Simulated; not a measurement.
Method: DFT PBEsol, scalar-relativistic, plane waves, PAW. Settings: cutoff 420 eV, Γ-centred meshes no coarser than 0.19 Å⁻¹ for metals and 0.3 Å⁻¹ for insulators (2π included), Gaussian smearing.

Temperature and zero-point effects are left out. Larger cells and other orderings weren't all tried, so the list isn't exhaustive. The k mesh leaves about 4 meV/atom of noise in metals. No run is spin-polarised.

12 distinct structures were compared, and 2 of them are shown here.

(1) Order these relaxed structures of Y by energy, lowest first, with the energy over the lowest of them.
A.

```cif
data_structure
_symmetry_space_group_name_H-M 'Pm-3n'
_symmetry_Int_Tables_number 223
_cell_length_a 6.3461
_cell_length_b 6.3461
_cell_length_c 6.3461
_cell_angle_alpha 90.000
_cell_angle_beta 90.000
_cell_angle_gamma 90.000
_cell_volume 255.58
loop_
_atom_site_label
_atom_site_type_symbol
_atom_site_symmetry_multiplicity
_atom_site_Wyckoff_symbol
_atom_site_fract_x
_atom_site_fract_y
_atom_site_fract_z
_atom_site_occupancy
Y1 Y 2 a 0.50000 0.50000 0.50000 1
Y2 Y 6 c 0.25000 0.00000 0.50000 1
```

B.

```cif
data_structure
_symmetry_space_group_name_H-M 'I4_1/amd:1'
_symmetry_Int_Tables_number 141
_cell_length_a 6.0772
_cell_length_b 6.0772
_cell_length_c 3.3612
_cell_angle_alpha 90.000
_cell_angle_beta 90.000
_cell_angle_gamma 90.000
_cell_volume 124.14
loop_
_atom_site_label
_atom_site_type_symbol
_atom_site_symmetry_multiplicity
_atom_site_Wyckoff_symbol
_atom_site_fract_x
_atom_site_fract_y
_atom_site_fract_z
_atom_site_occupancy
Y1 Y 4 a 0.00000 0.00000 0.00000 1
```

Results:

(1) A (0 meV/atom), B (186 meV/atom).

Cost: 22 of the runs behind this (PBEsol cell relaxation) needed 4.6 s to 3.4 min of wall time each (median 31 s), on 1 to 2 threads of Arm Neoverse V2 or Intel Xeon Platinum 8375C (Ice Lake), where recorded. Some hosts were shared, and the program was a development build.
